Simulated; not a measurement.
Input of a run:

The input input.yaml:

```yaml
crystal:
  lattice:
    - [3.02, 0.0, 0.0]
    - [-1.51, 2.6153967194, 0.0]
    - [0.0, 0.0, 3.05]
  atoms:
    - { symbol: W, position: [0.0, 0.0, 0.0] }
    - { symbol: B, position: [0.6666666667, 0.3333333333, 0.5] }
    - { symbol: B, position: [0.3333333333, 0.6666666667, 0.5] }
hamiltonian:
  xc: pbe
  pseudopotentials: { kind: paw }
kpoints:
  mp_grid: { grid: [10, 10, 9] }
scf:
  occupations: { method: gaussian, width: 0.029 }
output:
  forces: true
  stress: true
  eigenvalues: true
  write_density: true
  write_potential: true
  elf: true
  volumetric_format: npy
```

Potentials or basis: built-in PAW.

Run with:

```sh
$ dft run input.yaml --threads 2 --pin off --max-ram 5632MiB --backend cpu --events-out ev --progress --plain --runs-dir out
```

Question: Estimate the band gap on the k mesh.

Answer: None (metal or under the smearing width).

Question: Estimate the pressure.

Answer: 37.5 GPa.

Stress tensor (GPa, compression positive):
```
32.41  0.00  0.00
 0.00 32.41  0.00
 0.00  0.00 47.75
```

Caveat: the pressure on the cell as given is tens of GPa. The run has no spin-orbit coupling, so splittings on W are missing.
